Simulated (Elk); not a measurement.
The system is BAs.

```xyz
2
Lattice="0.0000 2.3885 2.3885 2.3885 0.0000 2.3885 2.3885 2.3885 0.0000" Properties=species:S:1:pos:R:3 pbc="T T T"
As    3.5827    3.5827    3.5827
B     0.0000    0.0000    0.0000
```

Base run:

| Property | Result |
| --- | --- |
| Program | Elk 11.2.3 (patched build) |
| Functional | LDA |
| Potentials or basis | APW+lo |
| rgkmax | 8 |
| k mesh | 10 × 10 × 10 |
| Occupations | fermi-dirac, width 0.05 eV |
| Spin | no spin polarisation |

Its results: band gap on the k mesh 1.13 eV, indirect (least direct gap 3.26 eV).

Task: After a change of settings the same cell gave: band gap on the k mesh 1.75 eV, indirect (least direct gap 3.81 eV). Which change was it?
A. functional from LDA to PBE; tasks from [0, 21] to [0]
B. muffin-tin radii from B 1.56, As 2.08 bohr to As 2.13, B 1.59 bohr
C. functional from LDA to TB-mBJ
D. functional from LDA to PBEsol

Result: C.

Caveats: this is a model potential without an energy functional, so only levels have meaning (some runs).

Not every run made on this cell is shown here.

Cost: 6 timed runs behind this (inputs of 2 atoms) needed 15 s to 2.3 min of wall time each (median 38 s), on 4 threads of various Arm Neoverse and Intel Xeon processors. Among them: PBE single point, 21 s; TB-mBJ band structure, 2.3 min. Each time covers all that its run computed. The hosts were shared, so the times are rough.
